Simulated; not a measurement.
The system is SiRu.

```
CELL_PARAMETERS angstrom
2.91612 0.00000 0.00000
0.00000 2.91612 0.00000
0.00000 0.00000 2.91612
ATOMIC_POSITIONS crystal
Ru 0.00000 0.00000 0.00000
Si 0.50000 0.50000 0.50000
```

The cell comes from a database or a generator and needn't be the stable form of this composition.

Base run:

```yaml
Program: an electronic-structure code
Functional: PBEsol
Potentials_or_basis: all-electron LAPW, non-relativistic
Cutoff: 250 eV (chosen from the basis error)
Basis_error_allowed: 0.001 eV/atom
k_mesh: 9 × 9 × 9
Occupations: fermi-dirac, width 0.05 eV
Spin: no spin polarisation
```

Its results: pressure 3.1 GPa.

The run is repeated on the same cell with these changes: potentials or basis from all-electron LAPW, non-relativistic to all-electron PAW datasets made for the crystal. What comes out?

Pressure -1.4 GPa.

Caveats: relativity is left out, which matters for the heavier elements (some runs).

The runs don't all hold the same shells in valence.

Of two timed runs behind this (PBEsol band structure; inputs of 2 atoms), the shorter needed 3.7 s of wall time and the longer 4.3 s, on one thread of Intel Xeon 6975P-C (Granite Rapids). The hosts were shared with other jobs. The program was a development build.
